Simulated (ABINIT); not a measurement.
# ScBi (Fm-3m) in ABINIT: reference runs

How does ScBi come out in PBE? The cell is run as given and disturbed.

All numbers are computed with ABINIT 10.8.3 (patched build); they aren't measurements. Logs are shortened: lines on timing, memory, paths and dates and some standing lists are left out, and cuts for length are marked. The log counts tension as positive stress, the text compression.

### 1 The crystal as given

Symmetry: Fm-3m, No. 225, cubic system. The conventional cell has a = 6.024 Å, b = 6.024 Å, c = 6.024 Å, α = 90.00°, β = 90.00°, γ = 90.00°. Bi (site symmetry m-3m) has 6 Sc at 3.01 Å as nearest neighbours. Sc (site symmetry m-3m) is surrounded by 6 Bi at 3.01 Å.

The cell comes from a database or a generator and needn't be the stable form of this composition.

### 2 Single point, PBE

run.abi reads:

```
# Pseudopotentials
pp_dirpath "./"
pseudos "Bi.GGA_PBE-JTH.xml, Sc.GGA_PBE-JTH.xml"

# Structure
structure "poscar:POSCAR"
natom 2

# Plane-wave basis
ecut 22.0
pawecutdg 44.0

# k points
kptopt 1
ngkpt 8 8 8
nshiftk 1
shiftk 0.0 0.0 0.0

# Exchange and correlation
ixc 11

# Bands and occupations
nband 17
occopt 3
tsmear 0.05 eV

# SCF cycle
nstep 100
tolvrs 1.0e-9

# Output
iomode 3
prtwf 0
prteig 0
prtebands 0
prtden 1
prtvha 1
prtvclmb 1
prtpot 1
```

POSCAR reads:

```
ScBi
1.0
    0.0000000000      3.0120973178      3.0120973178
    3.0120973178      0.0000000000      3.0120973178
    3.0120973178      3.0120973178      0.0000000000
Bi Sc
1 1
Direct
    0.0000000000      0.0000000000      0.0000000000  Bi
    0.5000000000      0.5000000000      0.5000000000  Sc
```

Potentials or basis: JTH PAW PBE v2.0.

Launch:

```console
$ abinit run.abi > log 2>&1
```

run.abo:

```text
.Version 10.8.3 of ABINIT
 Symmetries : space group Fm -3 m (#225); Bravais cF (face-center cubic)
================================================================================
 Values of the parameters that define the memory need of the present run
     intxc =       0    ionmov =       0      iscf =      17    lmnmax =      18
     lnmax =       6     mgfft =      36  mpssoang =       3    mqgrid =    3001
     natom =       2  nloc_mem =       2    nspden =       1   nspinor =       1
    nsppol =       1      nsym =      48    n1xccc =       1    ntypat =       2
    occopt =       3   xclevel =       2
       mpw =        1840          nfft =       46656          nkpt =          29
 PAW method is used; the additional fine FFT grid is defined by:
   mgfftf=        50    nfftf =    125000
================================================================================
================================================================================

--------------------------------------------------------------------------------
------------- Echo of variables that govern the present computation ------------
--------------------------------------------------------------------------------
 -outvars: echo values of preprocessed input variables --------
            acell      1.0000000000E+00  1.0000000000E+00  1.0000000000E+00 Bohr
              amu      2.08980370E+02  4.49559100E+01
             ecut      2.20000000E+01 Hartree
              ixc          11
         kptrlatt        8    0    0      0    8    0      0    0    8
          kptrlen      6.43980700E+01
            natom           2
            nband          17
            ngfft          36      36      36
          ngfftdg          50      50      50
             nkpt          29
            nstep         100
             nsym          48
           ntypat           2
           occopt           3
        pawecutdg      4.40000000E+01 Hartree
         pawxcdev           0
        prtebands           0
           prteig           0
           prtpot           1
         prtvclmb           1
           prtvha           1
            prtwf           0
            rprim      0.0000000000E+00  5.6920389952E+00  5.6920389952E+00
                       5.6920389952E+00  0.0000000000E+00  5.6920389952E+00
                       5.6920389952E+00  5.6920389952E+00  0.0000000000E+00
          spgroup         225
           tolvrs      1.00000000E-09
           tsmear      1.83746611E-03 Hartree
            typat      1  2
           useylm           1
           xangst      0.0000000000E+00  0.0000000000E+00  0.0000000000E+00
                       3.0120973178E+00  3.0120973178E+00  3.0120973178E+00
            xcart      0.0000000000E+00  0.0000000000E+00  0.0000000000E+00
                       5.6920389952E+00  5.6920389952E+00  5.6920389952E+00
             xred      0.0000000000E+00  0.0000000000E+00  0.0000000000E+00
[... 138 lines left out ...]
    2       0.000000000000      0.000000000000      0.000000000000

 cartesian coordinates (angstrom) at end:
    1      0.00000000000000     0.00000000000000     0.00000000000000
    2      3.01209731780000     3.01209731780000     3.01209731780000

 cartesian forces (hartree/bohr) at end:
    1     -0.00000000000000    -0.00000000000000    -0.00000000000000
    2     -0.00000000000000    -0.00000000000000    -0.00000000000000
 frms,max,avg= 0.0000000E+00 0.0000000E+00   0.000E+00  0.000E+00  0.000E+00 h/b

 cartesian forces (eV/Angstrom) at end:
    1     -0.00000000000000    -0.00000000000000    -0.00000000000000
    2     -0.00000000000000    -0.00000000000000    -0.00000000000000
 frms,max,avg= 0.0000000E+00 0.0000000E+00   0.000E+00  0.000E+00  0.000E+00 e/A
 length scales=  1.000000000000  1.000000000000  1.000000000000 bohr
              =  0.529177210544  0.529177210544  0.529177210544 angstroms
 Fermi (or HOMO) energy (hartree) =   0.27299   Average Vxc (hartree)=  -0.34817
 Eigenvalues (hartree) for nkpt=  29  k points:
 kpt#   1, nband= 17, wtk=  0.00195, kpt=  0.0000  0.0000  0.0000 (reduced coord)
  -1.57398   -0.78810   -0.78810   -0.78810   -0.54317   -0.54317   -0.54138   -0.54138
  -0.54138   -0.15640    0.29709    0.29709    0.29709    0.31014    0.31553    0.31593
   0.31593
      occupation numbers for kpt#   1
   2.00000    2.00000    2.00000    2.00000    2.00000    2.00000    2.00000    2.00000
   2.00000    2.00000    0.00000    0.00000    0.00000    0.00000    0.00000    0.00000
   0.00000
 prteigrs : prtvol=0 or 1, do not print more k-points.

--- !EnergyTerms
iteration_state     : {dtset: 1, }
comment             : Components of total free energy in Hartree
kinetic             :  1.12694911088501E+01
hartree             :  2.99224042921532E+01
xc                  : -5.81184306703670E+00
Ewald energy        : -8.54691144630259E+01
psp_core            :  3.07696066391850E+00
local_psp           : -1.00217689554438E+02
PAW spherical_terms :  2.80006120919722E+01
internal            : -1.19229178927606E+02
'-kT*entropy'       : -1.81270495962520E-04
total_energy        : -1.19229360198102E+02
total_energy_eV     : -3.24439617221176E+03
...

--- !EnergyTermsDC
iteration_state     : {dtset: 1, }
comment             : '"Double-counting" decomposition of free energy'
band_energy         : -1.23802229988660E+01
Ewald energy        : -8.54691144630259E+01
psp_core            :  3.07696066391850E+00
xc_dc               : -2.88135520446782E+01
PAW spherical_terms :  4.35675528407934E+00
internal            : -1.19229173558572E+02
'-kT*entropy'       : -1.81270495962520E-04
total_energy_dc     : -1.19229354829068E+02
total_energy_dc_eV  : -3.24439602611290E+03
...

--- !EnergyTermsWithPAWCore
iteration_state     : {dtset: 1, }
comment             : 'Components of total free energy, including PAW core contributions'
Total energy        : -2.22951862576142E+04
Total energy DC     : -2.22951862522451E+04
Total energy (eV)   : -6.06682924682027E+05
Total energy DC (eV): -6.06682924535928E+05
...

 Cartesian components of stress tensor (hartree/bohr^3)
  sigma(1 1)= -6.84845806E-06  sigma(3 2)=  0.00000000E+00
  sigma(2 2)= -6.84845806E-06  sigma(3 1)=  0.00000000E+00
  sigma(3 3)= -6.84845806E-06  sigma(2 1)=  0.00000000E+00

-Cartesian components of stress tensor (GPa)         [Pressure=  2.0149E-01 GPa]
- sigma(1 1)= -2.01488593E-01  sigma(3 2)=  0.00000000E+00
- sigma(2 2)= -2.01488593E-01  sigma(3 1)=  0.00000000E+00
- sigma(3 3)= -2.01488593E-01  sigma(2 1)=  0.00000000E+00

== END DATASET(S) ==============================================================
================================================================================

 -outvars: echo values of variables after computation  --------
            acell      1.0000000000E+00  1.0000000000E+00  1.0000000000E+00 Bohr
           etotal     -1.1922935483E+02
            fcart     -0.0000000000E+00 -0.0000000000E+00 -0.0000000000E+00
                      -0.0000000000E+00 -0.0000000000E+00 -0.0000000000E+00
            rprim      0.0000000000E+00  5.6920389952E+00  5.6920389952E+00
                       5.6920389952E+00  0.0000000000E+00  5.6920389952E+00
                       5.6920389952E+00  5.6920389952E+00  0.0000000000E+00
           strten     -6.8484580613E-06 -6.8484580613E-06 -6.8484580613E-06
                       0.0000000000E+00  0.0000000000E+00  0.0000000000E+00
           xangst      0.0000000000E+00  0.0000000000E+00  0.0000000000E+00
                       3.0120973178E+00  3.0120973178E+00  3.0120973178E+00
             xred      0.0000000000E+00  0.0000000000E+00  0.0000000000E+00
                       5.0000000000E-01  5.0000000000E-01  5.0000000000E-01
 Calculation completed.
```

Wall time 42 s (1 thread of Arm Neoverse V2, shared host); peak memory 0.16 GiB.

What came out:

```
Free energy                                           : -3244.3960 eV
Pressure                                              : 0.2 GPa
Band gap on the k mesh                                : none (metal or under the smearing width)
Valence electrons inside the program's atomic spheres : Bi 12.33; Sc 9.08
```

Caveat: spin-orbit coupling is left out, which moves the levels of the heavy elements.

### 3 Single point, PBE (atoms moved at random, drawn with an rms of 0.05 Å)

run.abi, as its differences from that of step 2:

```diff
@@ -5,4 +5,17 @@
 # Structure
-structure "poscar:POSCAR"
+acell 3*1.0 Angstrom
+rprim
+     0.0000000000     3.0120973178     3.0120973178
+     3.0120973178     0.0000000000     3.0120973178
+     3.0120973178     3.0120973178     0.0000000000
+ntypat 2
+znucl 83 21
 natom 2
+typat 1 2
+xred
+    -0.0094720000     0.0003650000     0.0091600000
+     0.5061250000     0.4949750000     0.4986970000
+chkprim 0
+chksymtnons 0
+tolsym 1.0e-6
 
@@ -33,7 +46,4 @@
 prtwf 0
+prtden 0
 prteig 0
 prtebands 0
-prtden 1
-prtvha 1
-prtvclmb 1
-prtpot 1
```

Potentials or basis: JTH PAW PBE v2.0.

Launch:

```console
$ abinit run.abi > log 2>&1
```

run.abo:

```text
.Version 10.8.3 of ABINIT
 Symmetries : space group P1 (#  1); Bravais aP (primitive triclinic)
================================================================================
 Values of the parameters that define the memory need of the present run
     intxc =       0    ionmov =       0      iscf =      17    lmnmax =      18
     lnmax =       6     mgfft =      36  mpssoang =       3    mqgrid =    3001
     natom =       2  nloc_mem =       2    nspden =       1   nspinor =       1
    nsppol =       1      nsym =       1    n1xccc =       1    ntypat =       2
    occopt =       3   xclevel =       2
       mpw =        1840          nfft =       46656          nkpt =         260
 PAW method is used; the additional fine FFT grid is defined by:
   mgfftf=        50    nfftf =    125000
================================================================================
================================================================================

--------------------------------------------------------------------------------
[... 258 lines left out ...]
- sigma(1 1)= -3.63116313E-01  sigma(3 2)=  1.67272202E-02
- sigma(2 2)= -2.12182165E-01  sigma(3 1)= -5.20272938E-02
- sigma(3 3)= -2.64360246E-01  sigma(2 1)= -2.60047637E-02

== END DATASET(S) ==============================================================
================================================================================

 -outvars: echo values of variables after computation  --------
            acell      1.8897261259E+00  1.8897261259E+00  1.8897261259E+00 Bohr
           etotal     -1.1922906216E+02
            fcart     -4.2687414671E-03  1.3705326532E-03  2.7325074343E-03
                       4.2687414671E-03 -1.3705326532E-03 -2.7325074343E-03
            rprim      0.0000000000E+00  3.0120973178E+00  3.0120973178E+00
                       3.0120973178E+00  0.0000000000E+00  3.0120973178E+00
                       3.0120973178E+00  3.0120973178E+00  0.0000000000E+00
           strten     -1.2342072613E-05 -7.2119252099E-06 -8.9854221357E-06
                       5.6854665800E-07 -1.7683717736E-06 -8.8388395310E-07
           xangst      2.8690226952E-02 -9.3977436315E-04 -2.7431170273E-02
                       2.9930367660E+00  3.0266216511E+00  3.0154106248E+00
             xred     -9.4720000000E-03  3.6500000000E-04  9.1600000000E-03
                       5.0612500000E-01  4.9497500000E-01  4.9869700000E-01
 Calculation completed.
```

It took 6.4 min on 1 thread of Arm Neoverse V2, shared host; peak memory 0.37 GiB.

Results:

```
Free energy                                           : -3244.3881 eV
Pressure                                              : 0.3 GPa
Largest force                                         : 0.270 eV/Å
Band gap on the k mesh                                : none (metal or under the smearing width)
Valence electrons inside the program's atomic spheres : Bi 12.34; Sc 9.08
```

Forces on the atoms (eV/Å):
```
Bi  -0.220  0.070  0.141
Sc   0.220 -0.070 -0.141
```

Caveat: spin-orbit coupling is left out, which moves the levels of the heavy elements.
